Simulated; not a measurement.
# What DFT gives for Li₇Br₃O₂

```yaml
crystal:
  lattice:
    - [0.00000, 4.09496, 0.00000]
    - [4.09496, 0.00000, 0.00000]
    - [2.04748, 2.04748, -10.96557]
  atoms:
    - { symbol: O, position: [0.09330, 0.09330, 0.81340] }
    - { symbol: O, position: [0.90670, 0.90670, 0.18660] }
    - { symbol: Br, position: [0.31340, 0.31340, 0.37320] }
    - { symbol: Br, position: [0.68660, 0.68660, 0.62680] }
    - { symbol: Li, position: [0.59330, 0.09330, 0.81340] }
    - { symbol: Li, position: [0.09330, 0.59330, 0.81340] }
    - { symbol: Li, position: [0.40670, 0.90670, 0.18660] }
    - { symbol: Li, position: [0.90670, 0.40670, 0.18660] }
    - { symbol: Li, position: [0.00000, 0.00000, 0.00000] }
    - { symbol: Br, position: [0.50000, 0.50000, 0.00000] }
    - { symbol: Li, position: [0.18650, 0.18650, 0.62700] }
    - { symbol: Li, position: [0.81350, 0.81350, 0.37300] }
```

Single point with r2SCAN, no spin polarisation. Cutoff 500 eV, PAW datasets, 6×6×6 Γ-centred k mesh, methfessel-paxton filling (width 0.0548 eV).

(1) Which atom feels the largest force, and which way?

(2) Is the cell too large or too small?

(3) Metal or insulator? Give the gap.

(4) Is it stable against the elements?

Origin: a database entry at a rescaled volume.

## Answers

(1) The largest is on Li11 (and as large on other atoms): 0.58 eV/Å, components (0.00, 0.00, -0.58). It makes 0° with the line to a nearest neighbour, O1 at 2.04 Å, pointing towards it.

(2) The pressure is -4.0 GPa (compression positive), so with the atoms held at these fractions the cell would first shrink.

(3) The gap is 4.56 eV, indirect (the least direct gap found is 4.89 eV).

(4) -1.81 eV an atom against the elements' usual phases (free molecules for gases, crystals otherwise, with no correction for O₂ or N₂), so it is bound against them; other compounds may still compete. Relaxing would lower it.

Run time: the run behind this (12 atoms in its input) took 1.7 min of wall time on one thread (processor not recorded). The program was a development build.
